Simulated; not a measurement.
## MoPt: the effect of functional

MoPt:

```
Pt Mo
1.0
     2.78334    0.00000    0.00000
    -1.39167    2.41044    0.00000
     0.00000    0.00000    4.46590
Pt Mo
1 1
Direct
  0.33333 0.66667 0.50000
  0.66667 0.33333 0.00000
```

The cell comes from a database or a generator and needn't be the stable form of this composition.

The cell isn't the ideal one: volume scaled by 0.96.

Alike in all runs:

| Quantity | Value |
| --- | --- |
| Program | unnamed code |
| Task | single point |
| Potentials or basis | built-in PAW |
| k mesh | 11 × 11 × 6 |
| Occupations | fermi-dirac, width 0.05 eV |
| Spin | no spin polarisation |

| functional | cutoff | pressure (GPa) |
| --- | --- | --- |
| LDA | 420 eV (not typed: the program's choice for these potentials) | ? |
| PBEsol | 420 eV (not typed: the program's choice for these potentials) | 0.0 |
| r2SCAN | 500 eV (not typed: the program's choice for these potentials) | 4.9 |

Problem. What does the run with functional LDA give?

Solution. Pressure -5.2 GPa.

Caveats: the PAW data sets come from PBE, with cores solved anew for the run's functional, which leaves a small shift of forces and pressure.

Runs at the PBE level aren't shown here.

Wall times with 2 atoms in the input: LDA single point, 1.9 s; PBEsol single point, 3.2 s; r2SCAN single point, 5.8 s. They ran on 2 threads of Intel Xeon at 2.7 GHz. The times give a sense of scale, and aren't a controlled comparison. The hosts were shared, and the program was a development build.
